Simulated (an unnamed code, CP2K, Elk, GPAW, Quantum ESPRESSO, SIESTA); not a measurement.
**One calculation of AlRu, 6 ways**

```
Ru Al
1.0
     2.99160    0.00000    0.00000
     0.00000    2.99160    0.00000
     0.00000    0.00000    2.99160
Ru Al
1 1
Direct
  0.50000 0.50000 0.50000
  0.00000 0.00000 0.00000
```

Alike in all runs: task equation of state; functional LDA; k mesh 9 × 9 × 9; occupations fermi-dirac, width 0.05 eV; no spin polarisation; no spin-orbit coupling. LDA stands for any of its common fits.

```tsv
program and potentials	plane-wave cutoff (eV)	notes	equilibrium volume (Å³/atom)	bulk modulus (GPa)
Quantum ESPRESSO, GBRV 1.5 LDA	612	-	12.90	232.7
unnamed code, all-electron LAPW, scalar-relativistic	-	-	12.88	232.0
CP2K, GTH_POTENTIALS Ru GTH-PADE-q16, Al GTH-PADE-q3; TZVP-MOLOPT-PBE-GTH basis	-	atomic basis	12.84	237.3
SIESTA, files PseudoDojo sr-lda-0.4.1-standard, DZP (energy shift 0.003 Ry; two zetas on semicore shells)	-	atomic basis	12.97	233.4
Elk, all-electron APW+lo, large basis	-	-	12.89	232.0
GPAW, the program's PAW data sets (release 1.2.1) made for this functional	600	-	12.93	230.9
```

The equilibrium volume spans 12.84 (CP2K, GTH_POTENTIALS Ru GTH-PADE-q16, Al GTH-PADE-q3; TZVP-MOLOPT-PBE-GTH basis) to 12.97 Å³/atom (SIESTA, files PseudoDojo sr-lda-0.4.1-standard, DZP (energy shift 0.003 Ry; two zetas on semicore shells)), with all-electron results at 12.88 to 12.89. The bulk modulus spans 230.9 (GPAW, the program's PAW data sets (release 1.2.1) made for this functional) to 237.3 GPa (CP2K, GTH_POTENTIALS Ru GTH-PADE-q16, Al GTH-PADE-q3; TZVP-MOLOPT-PBE-GTH basis), with all-electron results at 232.0. Rows in atomic bases carry the error of their basis and grid, which can be large. For a metal such a mesh isn't converged, which the comparison doesn't need.

The functional is the same throughout but for its coding, so the spread measures potentials, basis and numerics; runs on potential files found faulty are left out.

Wall-clock times with 2 atoms in the input: LDA equation of state in the unnamed code, 96 s on one thread. The hosts were shared, and the unnamed code was a development build. The version of Quantum ESPRESSO was 7.5.
